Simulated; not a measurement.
Runs of the program on BiClO. Symmetry: P4/nmm, No. 129, tetragonal system. Conventional cell: a = 3.886 Å, b = 3.886 Å, c = 7.349 Å, α = 90.00°, β = 90.00°, γ = 90.00°. Bi (site symmetry 4mm) has 4 O at 2.31 Å as nearest neighbours. Cl (site symmetry 4mm) has 5 Bi at 3.06 to 3.50 Å and 4 O at 3.24 Å and 4 Cl at 3.50 Å as nearest neighbours. Around O (site symmetry -4m2) lie 4 Bi at 2.31 Å.

```csv
level,gap on the mesh (eV),pressure (GPa),relaxed volume (Å³/atom)
RPBE+D4,2.74,0.0,(b)
PBEsol+D3(BJ),2.61,0.0,17.68
RPBE+D3(BJ),2.84,0.0,16.32
PBE+D4,2.65,0.0,(a)
revPBE+D3(BJ),2.75,0.0,18.49
```

Alike in all rows: task relaxation of cell and atoms; potentials or basis built-in PAW; no spin polarisation; cell relaxed; k mesh 7 × 7 × 4; cutoff (eV) 420; smearing fermi-dirac 0.05 eV.

**Question.** Fill in the values left out.

**Answer.** (a) 18.70; (b) 18.54.

Caveats: odd divisions of the mesh miss points on the zone boundary, where band edges often lie, so the gap on the mesh can be too wide; the plane-wave basis is chosen anew once the cell has moved, so the energies of steps on either side of that aren't comparable; spin-orbit coupling is left out, which as a rule narrows the gap of such compounds by several tenths of an eV; the PAW data sets come from PBE, with cores solved anew for the run's functional, which leaves a small shift of forces and pressure (some runs); the volume moved by -12 % from the deposited cell, more than functionals usually miss (some runs).

A k mesh can miss the band edges, and the runs leave out spin-orbit coupling on Bi.

Wall-clock times with 6 atoms in the input: PBE+D4 cell relaxation, 7.6 s; revPBE+D3(BJ) cell relaxation, 8.6 s; RPBE+D3(BJ) cell relaxation, 8.9 s; PBEsol+D3(BJ) cell relaxation, 9.3 s; RPBE+D4 cell relaxation, 10 s. They ran on 2 threads of AMD EPYC 9R45 (Zen 5). Launch command: `dft run input.yaml --threads 2 --pin off --max-ram 5632MiB --backend cpu --events-out ev --progress --plain --runs-dir out`. This isn't a like-for-like benchmark. The hosts were shared, and the program was a development build.
